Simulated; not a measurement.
# BaO under changes of volume

One of the cells (20.797 Å³/atom); the others are scaled copies at fixed shape and fractional positions:

```
Ba O
1.0
     0.00000    2.75000    2.75000
     2.75000    0.00000    2.75000
     2.75000    2.75000    0.00000
Ba O
1 1
Direct
  0.00000 0.00000 0.00000
  0.50000 0.50000 0.50000
```

```yaml
Program: an electronic-structure code
Functional: LDA
Potentials_or_basis: all-electron LAPW, scalar-relativistic
Cutoff: 198 eV (chosen from the basis error)
Basis_error_allowed: 0.001 eV/atom
k_mesh: 8 × 8 × 8
Occupations: fermi-dirac, width 0.05 eV
Spin: no spin polarisation
```

```csv
volume (Å³/atom),energy over the lowest point (meV/atom),pressure (GPa),gap on the mesh (eV)
19.549,3.53,2.4,1.57
19.965,0.00,0.4,1.66
20.381,1.22,-1.3,1.75
20.797,6.66,-2.8,1.83
21.213,15.88,-4.2,1.90
21.629,?,?,?
22.045,43.99,-6.5,2.03
```

**Question.** What does the run at 21.629 Å³/atom give?

**Answer.** Energy over the lowest point 28.44 meV/atom; pressure -5.4 GPa; gap on the mesh 1.96 eV.

Worked out: A Birch-Murnaghan fit of order 3 (a polynomial in V^(-2/3)) to the other rows has its minimum at 20.06 Å³/atom with B0 = V·E''(V) = 86 GPa and B' = 4.6. It gives 28.44 meV/atom at 21.629 Å³/atom, against the run's 28.44, and -dE/dV = -5.4 GPa, against -5.4. A parabola through the other rows of the gap, of slope 3.33 eV per unit of ln V (its deformation potential) there, gives 1.97 eV, against the run's 1.96.

Energies are extrapolated to zero smearing.

Caveats: spin-orbit coupling is left out, which moves the levels of the heavy elements.

A mesh can miss the band edges.

Run times: 7 timed runs behind this (LDA single point; inputs of 2 atoms) took 3 to 3.7 s of wall time each (median 3.4 s), on one thread of Intel Xeon 6975P-C (Granite Rapids). Launch command: `dft run input.yaml --threads 1 --pin off --max-ram 3072MiB --backend cpu --events-out ev --progress --plain --runs-dir out`. The hosts were shared with other jobs. The program was a development build.
